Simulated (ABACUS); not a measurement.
CaIn under changes of volume

One of the cells (28.386 Å³/atom); the others are scaled copies at fixed shape and fractional positions:

```
CELL_PARAMETERS angstrom
3.84337 0.00000 0.00000
0.00000 3.84337 0.00000
0.00000 0.00000 3.84337
ATOMIC_POSITIONS crystal
In 0.50000 0.50000 0.50000
Ca 0.00000 0.00000 0.00000
```

The cell comes from a database or a generator and needn't be the stable form of this composition.

- Program: ABACUS 3.10.1
- Functional: PBE
- Potentials or basis: PseudoDojo NC SR 0.4.1 PBE standard
- Cutoff: 966 eV
- Density cutoff: 3864 eV
- Basis: plane waves
- k mesh: 7 × 7 × 7
- Occupations: fermi-dirac, width 0.05 eV
- Spin: no spin polarisation

```tsv
volume (Å³/atom)	energy over the lowest point (meV/atom)	pressure (GPa)
26.683	18.87	3.1
27.251	9.58	2.1
27.818	?	?
28.386	0.46	0.5
28.954	0.00	-0.2
29.521	1.92	-0.9
30.089	5.99	-1.4
```

Problem. What does the run at 27.818 Å³/atom give?

Solution. Energy over the lowest point 3.55 meV/atom; pressure 1.3 GPa.

Worked out: A Birch-Murnaghan fit of order 3 (a polynomial in V^(-2/3)) to the other rows has its minimum at 28.77 Å³/atom with B0 = V·E''(V) = 35 GPa and B' = 4.3. It gives 3.56 meV/atom at 27.818 Å³/atom, against the run's 3.55, and -dE/dV = 1.3 GPa, against 1.3.

Energies are extrapolated to zero smearing.

Cost: 7 timed runs behind this (PBE equation of state; inputs of 2 atoms) needed 3.1 to 3.6 s of wall time each (median 3.2 s), on 4 MPI ranks of Intel Xeon Platinum 8559C (Emerald Rapids). Launch command: `OMP_NUM_THREADS=1 mpirun -np 4 abacus > log`. The hosts were shared with other jobs.
